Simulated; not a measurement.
**GdIn (Pm-3m): couplings from the magnetic force theorem**

```yaml
crystal:
  lattice:
    - [0.00000, 3.83000, 3.83000]
    - [3.83000, 0.00000, 0.00000]
    - [0.00000, 3.83000, -3.83000]
  atoms:
    - { symbol: Gd, position: [0.00000, 0.00000, 0.00000] }
    - { symbol: Gd, position: [0.50000, 0.00000, 0.50000] }
    - { symbol: In, position: [0.50000, 0.50000, 0.00000] }
    - { symbol: In, position: [0.00000, 0.50000, 0.50000] }
```

The geometry is a structure as deposited in COD, repeated to hold the magnetic orders, held fixed and not relaxed.

Functional, mesh and filling: PBE, 5×7×5 k mesh, Fermi–Dirac smearing of 0.025 eV. PAW means the program on its default frozen-core files. Site moments are integrated in spheres about the atoms. Start moments (μB): Gd1 7.1, Gd2 -7.1.

Site moments (μB): Gd1 7.06, Gd2 -7.06, In3 0.00, In4 0.00. Cell moment 0.00 μB.

Couplings come from the force theorem (directions of the magnetic atoms constrained, all else relaxed) on a 5×7×5 mesh, with E = −Σ J e_i·e_j over ordered pairs of unit vectors, so positive J favours parallel moments.

```csv
pair,count,J PAW (meV)
"Gd1–Gd at 3.83 Å, set 1",2,+4.41
"Gd1–Gd at 3.83 Å, set 2",4,+4.82
"Gd1–Gd at 5.42 Å, set 1",4,-0.70
"Gd1–Gd at 5.42 Å, set 2",8,-1.14
Gd1–Gd at 6.63 Å,8,-1.94
"Gd1–Gd at 7.66 Å, set 1",4,+1.00
"Gd1–Gd at 7.66 Å, set 2",2,+0.65
"Gd1–Gd at 8.56 Å, set 1",8,-0.21
"Gd1–Gd at 8.56 Å, set 2",8,-0.02
"Gd1–Gd at 8.56 Å, set 3",8,+0.12
"Gd1–Gd at 9.38 Å, set 1",8,+0.36
"Gd1–Gd at 9.38 Å, set 2",16,-0.04
```

Pairs at one distance with different couplings are listed as sets.

The program reports that this state isn't the lowest of its own couplings. The gain of the softest rotation is smaller than what its band sum leaves out of a whole turn, though, so more bands could change its sign.

The couplings come from one mesh, and their convergence in k wasn't tested.

Without U a semilocal functional puts the f levels too near the Fermi level, which can change moments and the order of magnetic states; site and cell moments are spin moments. The runs typed with the search for lower states off end where their start leads. Spin–orbit coupling is left out although heavy atoms are present. With open f shells a run can end in a state that isn't the lowest. The magnetic state is the one that this cell and start allow. It needn't be the compound's measured order, which may need a larger cell or be absent.

The run behind this (4 atoms in its input) needed 55 s on 2 threads of AMD EPYC 9R45 (Zen 5), with a peak memory of 1.7 GiB. The command was `dft run input.yaml --threads 2 --pin off --max-ram 6144MiB --backend cpu --events-out ev --progress --plain --runs-dir out`. The host was shared, so the time is rough. The program was a development build.
